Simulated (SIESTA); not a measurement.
The system is MoN2.

```
CELL_PARAMETERS angstrom
5.36471 -1.86900 0.00000
5.36471 1.86900 0.00000
-1.58576 0.00000 3.87321
ATOMIC_POSITIONS crystal
Mo 0.61685 0.61685 0.30784
Mo 0.38315 0.38315 0.69216
N 0.58500 0.58500 0.84491
N 0.41501 0.41501 0.15509
N 0.83340 0.83340 0.55653
N 0.16659 0.16659 0.44347
```

The cell comes from a database or a generator and needn't be the stable form of this composition.

Base run:

```yaml
Program: SIESTA 5.4.2
Functional: PBEsol
Potentials_or_basis: PseudoDojo 0.4 standard (PBEsol files)
Basis: SZP (energy shift 0.003 Ry)
Grid_cutoff: 800 Ry
Energy_shift: 0.003 Ry
k_mesh: 8 × 8 × 7
Occupations: fermi-dirac, width 0.05 eV
Spin: no spin polarisation
```

Its results: band gap on the k mesh none (metal or under the smearing width); pressure -0.6 GPa; largest force 1.015 eV/Å.

**Question.** After a change of settings the same cell gave: band gap on the k mesh none (metal or under the smearing width); pressure 1.5 GPa; largest force 1.890 eV/Å. Which change was it?
A. basis from SZP (energy shift 0.003 Ry) to TZP (energy shift 0.003 Ry; two zetas on semicore shells)
B. basis from SZP (energy shift 0.003 Ry) to TZDP (energy shift 0.003 Ry; two zetas on semicore shells)
C. basis from SZP (energy shift 0.003 Ry) to SZ (energy shift 0.003 Ry)
D. basis from SZP (energy shift 0.003 Ry) to DZP (energy shift 0.003 Ry; two zetas on semicore shells)

**Answer.** C.

Caveats: the basis of atomic orbitals isn't converged, which shifts pressures, moduli and gaps; forces of over 1 eV/Å show positions far from the minimum, so gaps and moduli don't describe the material at rest; the basis has no polarisation orbitals (some runs).

Cost: 6 timed runs behind this (PBEsol band structure; inputs of 6 atoms) took 54 s to 7.3 min of wall time each (median 2.9 min), on one thread of Arm Neoverse V2. Launch command of the longest: `siesta MoN2.fdf > MoN2.out 2>&1`. The hosts were shared with other jobs.
